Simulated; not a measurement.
## MoSe2 under changes of volume

One of the cells (36.446 Å³/atom); the others are scaled copies at fixed shape and fractional positions:

```
Mo Se
1.0
     3.32106    0.00000    0.00000
    -1.66053    2.87612    0.00000
     0.00000    0.00000   22.89381
Mo Se
2 4
Direct
  0.33333 0.66667 0.85196
  0.66667 0.33333 0.14804
  0.66667 0.33333 0.77976
  0.33333 0.66667 0.07576
  0.66667 0.33333 0.92424
  0.33333 0.66667 0.22024
```

```yaml
Program: an electronic-structure code
Functional: PBE
Potentials_or_basis: built-in PAW
Cutoff: "420 eV (not typed: the program's choice for these potentials)"
k_mesh: 9 × 9 × 2
Occupations: fermi-dirac, width 0.05 eV
Spin: no spin polarisation
```

| volume (Å³/atom) | energy over the lowest point (meV/atom) | gap on the mesh (eV) | largest force (eV/Å) |
| --- | --- | --- | --- |
| 34.259 | 42.35 | 1.36 | 1.313 |
| 34.988 | 20.63 | 1.33 | 0.930 |
| 35.717 | 6.86 | 1.31 | 0.577 |
| 36.446 | 0.23 | 1.28 | 0.251 |
| 37.175 | 0.00 | 1.26 | 0.095 |
| 37.904 | ? | ? | ? |
| 38.633 | 16.16 | 1.21 | 0.619 |

Q: What does the run at 37.904 Å³/atom give?

A: Energy over the lowest point 5.51 meV/atom; gap on the mesh 1.24 eV; largest force 0.367 eV/Å.

Worked out: A Birch-Murnaghan fit of order 3 (a polynomial in V^(-2/3)) to the other rows has its minimum at 36.83 Å³/atom with B0 = V·E''(V) = 67 GPa and B' = 4.5 at fixed shape and positions, which overstates the stiffness. It gives 5.50 meV/atom at 37.904 Å³/atom, against the run's 5.51. A straight line through the other rows of the gap, of slope -1.23 eV per unit of ln V, gives 1.23 eV, against the run's 1.24.

Energies are extrapolated to zero smearing.

Caveats: odd divisions of the mesh miss points on the zone boundary, where band edges often lie, so the gap on the mesh can be too wide.

A mesh can miss the band edges. Spin-orbit coupling on Mo, Se is left out.

Time and hardware: 7 timed runs behind this (PBE single point; inputs of 6 atoms) took 5.5 to 8 s of wall time each (median 5.8 s), on 2 threads of AMD EPYC 7B13 (Zen 3). Launch command: `dft run input.yaml --threads 2 --pin off --max-ram 5120MiB --backend cpu --events-out ev --progress --plain --runs-dir out`. The hosts were shared, so the times are rough. The program was a development build.
